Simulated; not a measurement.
CrB2:

```
CELL_PARAMETERS angstrom
2.97000 0.00000 0.00000
-1.48500 2.57210 0.00000
0.00000 0.00000 3.07000
ATOMIC_POSITIONS crystal
Cr 0.00000 0.00000 0.00000
B 0.66667 0.33333 0.50000
B 0.33333 0.66667 0.50000
```

Base run:

```yaml
Program: an electronic-structure code
Functional: PBEsol
Potentials_or_basis: built-in PAW
Cutoff: 420 eV
Density_cutoff: 1680 eV
k_mesh: 10 × 10 × 9
Occupations: fermi-dirac, width 0.05 eV
Spin: collinear spin, ferromagnetic start
Starting_moments: "[3.0, 0.0, 0.0] μB"
```

Its results: band gap on the k mesh none (metal or under the smearing width); pressure -11.3 GPa; net moment 1.15 μB per cell; site moments Cr +1.08; B -0.01 μB.

Task: After a change of settings the same cell gave: band gap on the k mesh none (metal or under the smearing width); pressure 25.2 GPa; net moment 2.99 μB per cell; site moments Cr +2.98; B -0.11 μB. Which change was it?
A. hubbard terms from none to Cr d U = 6 eV; hubbard projectors from none to ortho-atomic (the default)
B. functional from PBEsol to LDA
C. functional from PBEsol to r2SCAN; cutoff from 420 eV to 500 eV; density cutoff from 1680 eV to 2000 eV
D. functional from PBEsol to LDA; occupations from fermi-dirac, width 0.05 eV to gaussian, width 0.05 eV

Result: A.

Caveats: a cell with one magnetic atom can't hold antiferromagnetic order, which such compounds often take; the PAW data sets come from PBE, with cores solved anew for the run's functional, which leaves a small shift of forces and pressure; the magnetic or orbital state may not be the lowest (some runs); the U is typed as a test and isn't derived for this compound (some runs).

Not every run made on this cell is shown here.

Time and hardware: 14 timed runs behind this (inputs of 3 atoms) needed 1.7 s to 4.4 min of wall time each (median 26 s), on 2 threads of various AMD EPYC, Arm Neoverse and Intel Xeon processors, plus one NVIDIA H100 GPU for 2 of the runs. Among them: LDA band structure, 1.7 s on 2 threads; LDA single point, 2.6 s on 2 threads; r2SCAN band structure, 8.9 s on 2 threads. Each time covers all that its run computed. The hosts were shared, and the program was a development build.
